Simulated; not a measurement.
Two states of GdCo2B2

```
Gd B Co
1.0
    -1.79148    1.79148    4.78330
     1.79148   -1.79148    4.78330
     1.79148    1.79148   -4.78330
Gd B Co
1 2 2
Direct
  0.00000 0.00000 0.00000
  0.37500 0.37500 0.00000
  0.62500 0.62500 0.00000
  0.75000 0.25000 0.50000
  0.25000 0.75000 0.50000
```

Method: PBE; PAW, plane waves to 420 eV, 7×7×7 Γ-centred mesh, fermi-dirac occupations (width 0.1 eV), atoms fixed.

State A: no moments (no spin polarisation). State B: Gd1 up (collinear spin).

Task: Which state is lower, and how do they differ?

Result: State B is lower by 1506.5 meV an atom at zero smearing; in free energy at this smearing B lies -1431.2 meV an atom from A.

```json
{"state": "A", "free energy (meV/atom)": "1431.2", "largest moment in a small sphere (μB)": "0.00", "net moment (μB/cell)": "0.00", "gap on mesh (eV)": "metal", "pressure (GPa)": "-13.5", "largest force (eV/Å)": "1.44"}
{"state": "B", "free energy (meV/atom)": "0.0", "largest moment in a small sphere (μB)": "6.93", "net moment (μB/cell)": "7.05", "gap on mesh (eV)": "metal", "pressure (GPa)": "-11.0", "largest force (eV/Å)": "1.56"}
```

Origin: a database entry at a rescaled volume. Caveats: the k mesh is coarse if the cell is a metal; atoms or cell far from equilibrium; f shells without a U or exact exchange are poorly placed; open f shell without moments.

Time and hardware: of two timed runs behind this (inputs of 5 atoms), the shorter needed 58 s of wall time and the longer 76 s, on one thread (processor not recorded). The program was a development build.
